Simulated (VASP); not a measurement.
SrMg2:

```
Sr Mg
1.0
     4.00159    0.00000    0.00000
    -2.00080    3.46548    0.00000
     0.00000    0.00000   15.09502
Sr Mg
2 4
Direct
  0.65422 0.32260 0.38089
  0.32693 0.65257 0.61847
  0.67539 0.31921 0.06149
  0.32531 0.67879 0.19795
  0.65662 0.31644 0.80037
  0.36163 0.70182 0.93017
```

The cell comes from a database or a generator and needn't be the stable form of this composition.

The cell isn't the ideal one: atoms moved at random, drawn with an rms of 0.1 Å.

```yaml
Program: VASP 6.6.1
Task: relaxation of the atoms
Functional: PBEsol
Potentials_or_basis: VASP PAW PBE potentials, release 64 (Sr_sv, Mg)
Cutoff: 520 eV
k_mesh: 8 × 8 × 2
Occupations: methfessel-paxton, width 0.2 eV
Spin: no spin polarisation
```

At the start: pressure -0.4 GPa; volume 34.89 Å³/atom.

**Question.** Where does the relaxation end?

**Answer.** Over 13 steps the energy falls by 9.0 meV/atom; space group Cm (No. 8, to 0.05 Å).

The path:
```
step  energy change (eV)  largest force (eV/Å)  pressure (GPa)
   1              0.0000                0.3930           -0.45
   2             -0.0148                0.3134           -0.47
   3             -0.0414                0.1160           -0.52
   4             -0.0272                0.2652           -0.50
   5             -0.0458                0.1077           -0.53
   6             -0.0458                0.1053           -0.53
   7             -0.0484                0.0785           -0.54
   8             -0.0513                0.0563           -0.56
   9             -0.0525                0.0409           -0.56
  10             -0.0536                0.0308           -0.58
  11             -0.0539                0.0282           -0.58
  12             -0.0541                0.0250           -0.58
  13             -0.0542                0.0229           -0.59
```

Final structure:
```xyz
6
Lattice="4.0016 0.0000 0.0000 -2.0008 3.4655 0.0000 0.0000 0.0000 15.0950" Properties=species:S:1:pos:R:3 pbc="T T T"
Sr    1.9725    1.1180    5.7495
Sr    0.0050    2.2944    9.2923
Mg    2.0053    1.1484    0.9896
Mg   -0.0053    2.2966    3.0599
Mg    2.0092    1.1456   11.9857
Mg    0.0057    2.3076   14.0636
```

Caveat: the PAW data sets were made with another functional, which shifts forces and pressure a little.

Time and hardware: the PBEsol relaxation behind this (6 atoms in its input) took 54 min on one MPI rank of AMD EPYC 7R43 (Zen 3). The command was `mpirun -np 1 vasp_std > vasp.out`. The host was shared with other jobs.
